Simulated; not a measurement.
TaRu under changes of volume

One of the cells (16.185 Å³/atom); the others are scaled copies at fixed shape and fractional positions:

```
Ta Ru
1.0
     3.18700    0.00000    0.00000
     0.00000    3.18700    0.00000
     0.00000    0.00000    3.18700
Ta Ru
1 1
Direct
  0.50000 0.50000 0.50000
  0.00000 0.00000 0.00000
```

- Program: an electronic-structure code
- Functional: PBEsol
- Potentials or basis: all-electron LAPW, scalar-relativistic
- Cutoff: 271 eV (chosen from the basis error)
- Basis error allowed: 0.001 eV/atom
- k mesh: 8 × 8 × 8
- Occupations: fermi-dirac, width 0.05 eV
- Spin: no spin polarisation

```csv
volume (Å³/atom),energy over the lowest point (meV/atom),pressure (GPa)
15.214,4.56,5.3
15.538,0.00,-0.6
15.861,6.76,-5.9
16.185,23.65,-10.6
16.509,?,?
16.833,83.60,-18.6
17.156,124.82,-22.0
```

What does the run at 16.509 Å³/atom give?

Energy over the lowest point 49.58 meV/atom; pressure -14.8 GPa.

Worked out: A Birch-Murnaghan fit of order 3 (a polynomial in V^(-2/3)) to the other rows has its minimum at 15.50 Å³/atom with B0 = V·E''(V) = 271 GPa and B' = 4.3. It gives 49.57 meV/atom at 16.509 Å³/atom, against the run's 49.58, and -dE/dV = -14.9 GPa, against -14.8.

Energies are extrapolated to zero smearing.

The runs don't all hold the same shells in valence.

Run times: 7 timed runs behind this (PBEsol single point; inputs of 2 atoms) took 16 to 28 s of wall time each (median 22 s), on one thread of Intel Xeon at 2.7 GHz. Launch command: `dft run input.yaml --threads 1 --pin off --max-ram 3072MiB --backend cpu --events-out ev --progress --plain --runs-dir out`. The hosts were shared with other jobs. The program was a development build.
